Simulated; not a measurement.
The system is ZnPt.

```
CELL_PARAMETERS angstrom
2.86400 0.00000 0.00000
0.00000 2.86400 0.00000
0.00000 0.00000 3.51000
ATOMIC_POSITIONS crystal
Pt 0.00000 0.00000 0.00000
Zn 0.50000 0.50000 0.50000
```

Base run:

| Quantity | Value |
| --- | --- |
| Program | unnamed code |
| Functional | r2SCAN |
| Potentials or basis | built-in PAW |
| Cutoff | 500 eV (not typed: the program's choice for these potentials) |
| k mesh | 9 × 9 × 8 |
| Occupations | fermi-dirac, width 0.05 eV |
| Spin | no spin polarisation |

Its results: band gap on the k mesh none (metal or under the smearing width); pressure -3.2 GPa.

**Question.** The run is repeated on the same cell with these changes: functional from r2SCAN to BLYP; cutoff from 500 eV (not typed: the program's choice for these potentials) to 420 eV (not typed: the program's choice for these potentials). What comes out?

**Answer.** Band gap on the k mesh none (metal or under the smearing width); pressure 12.8 GPa.

Caveats: spin-orbit coupling is left out, which moves the levels of the heavy elements; the PAW data sets come from PBE, with cores solved anew for the run's functional, which leaves a small shift of forces and pressure.

Wall-clock times with 2 atoms in the input: BLYP band structure, 3 s; r2SCAN band structure, 6.3 s. They ran on 2 threads of Arm Neoverse V1. The times give a sense of scale, and aren't a controlled comparison. The hosts were shared, and the program was a development build.
